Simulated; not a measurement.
YOF at several levels of theory

One geometry, relaxed with PBE, and single points on it; plane waves with PAW potentials, scalar-relativistic unless the row names spin-orbit coupling. No spin polarisation. Meshes are on the primitive cell of 6 atoms. Gaps are the least over mesh and band path; pressure is positive in compression. Smearing is Gaussian, 0.02 eV.

```xyz
6
Lattice="3.8598 0.0000 0.0000 0.0000 3.8598 0.0000 0.0000 0.0000 5.4997" Properties=species:S:1:pos:R:3 pbc="T T T"
Y     1.9299    0.0000    3.9024
Y     0.0000    1.9299    1.5974
O     0.0000    0.0000    2.7499
O     1.9299    1.9299    2.7499
F     1.9299    1.9299    0.0000
F     0.0000    0.0000    0.0000
```

```tsv
level	cutoff (eV)	k mesh	gap (eV)	pressure (GPa)	rough cost with bands (core-min)
PBE	420	6×6×4	5.05	0.0	0.5
```

**Question.** What do r2SCAN, PBE with spin-orbit coupling, PBEsol give on the same cell?

**Answer.**
```csv
level,cutoff (eV),k mesh,gap (eV),pressure (GPa),rough cost with bands (core-min)
r2SCAN,500,6×6×4,5.52,-2.9,0.7
PBE with spin-orbit coupling,420,6×6×4,5.05,0.0,0.8
PBEsol,420,6×6×4,4.87,-5.0,0.5
```

Hardware used for the timed runs behind this: one thread of Intel Xeon 6975P-C (Granite Rapids). The hosts were shared, and the program was a development build.
